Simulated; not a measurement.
ZnPtF6, a database entry at a rescaled volume

```
Pt F Zn
1.0
     2.47714    4.29053    0.00000
    -2.47714    4.29053    0.00000
     0.00000   -2.86036    4.58288
Pt F Zn
1 6 1
Cartesian
  0.0000 0.0000 0.0000
  -1.0156 1.6361 3.4142
  1.5680 2.5929 3.4142
  -0.5524 4.3520 3.4142
  1.0156 4.0846 1.1686
  -1.5680 3.1278 1.1686
  0.5524 1.3687 1.1686
  0.0000 2.8604 2.2914
```

Level: PBE, no spin polarisation; 420 eV; 6×6×6 Γ-centred mesh; fermi-dirac occupations (width 0.1 eV); the program, fixed geometry.

(1) Which orbitals make up the band edges?

(2) What does the stress say?

(3) What is the formation energy?

(4) Metal or insulator? Give the gap.

Origin: a database entry at a rescaled volume. Caveats: no spin-orbit coupling, which can shift this gap by tenths of an eV; atoms or cell far from equilibrium.

Answers

(1) Within 0.7 eV of the edges, the states project mainly on Pt d (53 %) and F p (43 %) below the gap and on Pt d (54 %) and F p (33 %) above it.

(2) The pressure is 20.8 GPa (compression positive), so with the atoms held at these fractions the cell would first expand; the forces are large, so a full relaxation may end otherwise.

(3) -1.60 eV an atom against the elements' usual phases (free molecules for gases, crystals otherwise, with no correction for O₂ or N₂), so it is bound against them; other compounds may still compete. Relaxing would lower it.

(4) The gap is 2.41 eV, direct at the points sampled. A semilocal functional usually gives too small a gap.

Time and hardware: the run behind this (8 atoms in its input) took 95 s of wall time on one thread (processor not recorded). The program was a development build.
